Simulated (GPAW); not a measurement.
Runs of GPAW 26.7.0 on ZrS. Symmetry: Fm-3m, No. 225, cubic system. Conventional cell: a = 5.250 Å, b = 5.250 Å, c = 5.250 Å, α = 90.00°, β = 90.00°, γ = 90.00°. Around Zr (site symmetry m-3m) lie 6 S at 2.62 Å. S (site symmetry m-3m) has 6 Zr at 2.62 Å as nearest neighbours. 

```tsv
level	potentials or basis	eigensolver	gap on the mesh (eV)	pressure (GPa)	relaxed volume (Å³/atom)
r2SCAN	GPAW PAW data sets (gpaw-data 1.2.1), pw	-	none	0.0	17.78
BLYP+D3(BJ)	PAW data sets generated in the run's folder for this functional, pw	davidson	none	0.0	17.25
BLYP+D4	PAW data sets generated in the run's folder for this functional, pw	davidson	none	0.0	(a)
BLYP	PAW data sets generated in the run's folder for this functional, pw	davidson	none	0.1	18.74
```

Alike in all rows: task relaxation of cell and atoms; no spin polarisation; cell relaxed; k mesh 9 × 9 × 9; cutoff (eV) 600; smearing fermi-dirac 0.05 eV.

Question: Estimate the missing entries.

Answer: (a) 17.87.

Caveats: the real-space grid changes only in steps as the cell moves; pairwise dispersion overbinds metals, which lowers pressure and volume (some runs); the PAW data sets were made with another functional, which shifts forces and pressure a little (some runs).

A k mesh can miss the band edges, and the runs leave out spin-orbit coupling on Zr.

A gap of «none» marks a metal or a gap under the smearing width.

Wall times with 2 atoms in the input: BLYP cell relaxation, 27 s; BLYP+D3(BJ) cell relaxation, 33 s; BLYP+D4 cell relaxation, 48 s; r2SCAN cell relaxation, 1.9 min. They ran on one thread of Intel Xeon 6975P-C (Granite Rapids). This isn't a like-for-like benchmark. The hosts were shared, so the times are rough.
